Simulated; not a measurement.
## Debugging a calculation of NiO$_{2}$

Someone meant to compute NiO$_{2}$ with PBEsol, plane waves and PAW and wrote this input.

```yaml
crystal:
  lattice:
    - [2.4377, -1.40705, 0.0]
    - [2.4377, 1.40705, 0.0]
    - [-1.60732, 0.0, 4.52531]
  atoms:
    - { symbol: Ni, position: [0.738, 0.738, 0.231] }
    - { symbol: O, position: [0.0, 0.0, 0.0] }
    - { symbol: O, position: [0.262, 0.262, 0.769] }
basis:
  ecutwfc: 420
kpoints:
  mp_grid: { grid: [12, 12, 6] }
hamiltonian:
  xc: pbesol
scf:
  occupations: { method: gaussian, width: 0.1 }
  max_iter: 72
output:
  forces: true
  stress: true
  eigenvalues: true
```

Command:

```bash
dft run input.yaml --threads 1 --pin off --max-ram 2560MiB --backend cpu --events-out ev --progress --plain --runs-dir out
```

From the log (HF is the Harris–Foulkes energy, dr2 the density residual in eV):

```text
Crystal: 3 atoms, lattice volume = 31.043 Å³
Basis set: ecut = 420 eV, 613 PW (Γ), exchange–correlation on 40×40×72 points (8 copies of the dense FFT grid, shifted against one another)
Bands: 19, of which v1, the nominal top of the filled ones, is band 15 counted from 1 (14 counted from 0)
Symmetry: 2 space group operations
Space group: Cm (ITA 8), of the structure as read, at distance tolerance 3.1e-5 Å
k-points: 242 of 864 (time reversal used)
PAW frozen core: Ni, regenerated for the run's functional, and the local potential with it (the file was generated under x = pbe(κ = 0.804, μ = 0.2195), c = pbe(β = 0.0667))
PAW frozen core: O, regenerated for the run's functional, and the local potential with it (the file was generated under x = pbe(κ = 0.804, μ = 0.2195), c = pbe(β = 0.0667))
Initial density: superposition of atomic densities, corrected by the library's trained network
SCF iter   1: HF=-6918.364274 eV  Δρ=3.01e-2  dr2=2.86e-1
SCF iter   2: HF=-6918.349422 eV  Δρ=3.60e-2  dr2=4.61e-1
SCF iter   3: HF=-6918.338663 eV  Δρ=1.97e-2  dr2=9.95e-2
SCF iter   4: HF=-6918.333675 eV  Δρ=3.29e-3  dr2=2.94e-3
SCF iter   5: HF=-6918.333480 eV  Δρ=9.09e-4  dr2=2.38e-4
SCF iter   6: HF=-6918.333467 eV  Δρ=2.22e-4  dr2=1.53e-5
SCF iter   7: HF=-6918.333466 eV  Δρ=9.01e-5  dr2=2.16e-6
SCF iter   8: F=-6918.333466 eV  HF=-6918.333466 eV  Δρ=7.06e-6  dr2=1.25e-8
SCF 1 converged in 8 iterations: F = -6918.333466 eV  dr2 = 1.25e-8
SCF converged after 8 iterations
Free energy (F): -6918.333466 eV
E sigma→0 (E₀):  -6918.329020 eV
Entropy (-TS):   -0.008891 eV (-2.964 meV/atom)
Fermi energy:    8.701527 eV
--- Forces (eV/Å), atoms counted from 1 ---
  atom   1  Ni     0.12948531    -0.00000000     0.99021955
  atom   2  O     -0.21006091    -0.00000000     2.59847962
  atom   3  O      0.08057023     0.00000000    -3.58860978
--- Stress (GPa, compression-positive) ---
        0.381847       0.000000       0.804925
        0.000000       1.155847       0.000000
        0.804926       0.000000      -2.597272
  P = ⅓ Tr σ = -0.3532 GPa (-3.532 kbar)
```

**Question.** What is the cause?
A. No empty bands beside a smearing
B. A cutoff far under the potentials' need
C. Fixed occupations on a metal
D. A relaxation cut at too few steps
E. Two atoms' positions swapped

**Answer.** E. Two unlike atoms sit on each other's sites. The cure is the atoms on their own sites.

Mended input, as a difference (which also takes the smearing and iteration limit of the reference run):

```diff
 crystal:
   atoms:
-    - { symbol: Ni, position: [0.738, 0.738, 0.231] }
-    - { symbol: O, position: [0.0, 0.0, 0.0] }
+    - { symbol: Ni, position: [0.0, 0.0, 0.0] }
+    - { symbol: O, position: [0.738, 0.738, 0.231] }
 scf:
-  occupations: { method: gaussian, width: 0.1 }
-  max_iter: 72
+  occupations: { method: gaussian, width: 0.02 }
```

With the mended input the run converges and gives a pressure of -17.37 GPa, a largest force of 2.117 eV/Å, a gap on the mesh of 0.68 eV. The faulty run's energy lay 1.74 eV per atom higher.

Time of the mended run: 11 s on 1 thread of Oxide Virtual Turin-like Processor (Zen 5), on a shared host, peak memory 0.45 GiB.